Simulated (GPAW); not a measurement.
ZnO (zincite):

```
CELL_PARAMETERS angstrom
3.24931 0.00000 0.00000
-1.62465 2.81398 0.00000
0.00000 0.00000 5.20571
ATOMIC_POSITIONS crystal
Zn 0.66667 0.33333 0.00000
Zn 0.33333 0.66667 0.50000
O 0.33333 0.66667 0.87901
O 0.66667 0.33333 0.37901
```

* Program: GPAW 26.7.0
* Task: relaxation of cell and atoms
* Functional: TPSS
* Potentials or basis: GPAW PAW data sets (gpaw-data 1.2.1)
* Cutoff: 800 eV
* Basis: pw
* k mesh: 6 × 6 × 3
* Occupations: fermi-dirac, width 0.05 eV
* Spin: no spin polarisation

At the start: pressure 3.9 GPa; volume 11.90 Å³/atom.

Question: Where does the relaxation end?

Answer: Over 6 steps the energy falls by 4.2 meV/atom and the volume is 12.23 Å³/atom (+2.8 %); space group P6_3mc (No. 186, to 0.05 Å).

Step by step:
| step | energy change (eV) | largest force (eV/Å) | pressure (GPa) | volume (Å³) |
| --- | --- | --- | --- | --- |
| 1 | 0.0000 | 0.0846 | 3.86 | 47.60 |
| 2 | -0.0037 | 0.0626 | 3.39 | 47.74 |
| 3 | -0.0161 | 0.0462 | 0.49 | 48.72 |
| 4 | -0.0164 | 0.0430 | 0.23 | 48.82 |
| 5 | -0.0167 | 0.0242 | -0.04 | 48.91 |
| 6 | -0.0168 | 0.0071 | -0.07 | 48.92 |

Final structure:
```cif
data_structure
_symmetry_space_group_name_H-M 'P 1'
_symmetry_Int_Tables_number 1
_cell_length_a 3.2774
_cell_length_b 3.2774
_cell_length_c 5.2592
_cell_angle_alpha 90.000
_cell_angle_beta 90.000
_cell_angle_gamma 120.000
_cell_volume 48.92
loop_
_atom_site_label
_atom_site_type_symbol
_atom_site_fract_x
_atom_site_fract_y
_atom_site_fract_z
_atom_site_occupancy
Zn1 Zn 0.66667 0.33333 0.99901 1
Zn2 Zn 0.33333 0.66667 0.49903 1
O1 O 0.33333 0.66667 0.88002 1
O2 O 0.66667 0.33333 0.37997 1
```

Caveat: the k mesh is coarse; the real-space grid changes only in steps as the cell moves; the PAW data sets were made with another functional, which shifts forces and pressure a little.

The TPSS cell relaxation behind this (4 atoms in its input) took 11 min of wall time on one thread of Intel Xeon Platinum 8488C (Sapphire Rapids). The host was shared with other jobs.
